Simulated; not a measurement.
## Spin–orbit splittings in LaTe

```
La Te
1.0
     0.00000    3.24713    3.24713
     3.24713    0.00000    3.24713
     3.24713    3.24713    0.00000
La Te
1 1
Direct
  0.00000 0.00000 0.00000
  0.50000 0.50000 0.50000
```

Atom numbers follow the list: La1, Te2.

The cell is the one relaxed in the Materials Project (mp-1560), not relaxed further here; entries there can be hypothetical.

Levels of theory: DFT, PBE, all-electron LAPW, scalar-relativistic; DFT, PBE, all-electron LAPW, Dirac equation with spin-orbit coupling.

The runs use a Γ-centred 9×9×9 k mesh, Fermi–Dirac smearing of 0.05 eV, basis error target 1 meV/atom, no spin polarisation.

Levels between -8 and 0 eV, each run counted from its own valence-band top where it has a gap, else its Fermi level. Scalar levels are listed once for both spins; with the coupling every spinor state is counted. Levels near the edges of the range can cross them.

**Question.** At Γ (0.000, 0.000, 0.000) the scalar-relativistic levels are -2.34 (×3), 0.00 (×3). What are they with spin–orbit coupling?

**Answer.** -2.92 (×2), -2.07 (×4), -0.04 (×4).

**Question.** At K (0.375, 0.375, 0.750) the scalar-relativistic levels are -3.95, -3.63, -3.34, -0.38. What are they with spin–orbit coupling?

**Answer.** -4.10 (×2), -3.62 (×2), -3.26 (×2), -0.38 (×2).

Run times: of two timed runs behind this (inputs of 2 atoms), the shorter took 16 s of wall time and the longer 2.5 min, on one thread (processor not recorded). The program was a development build.
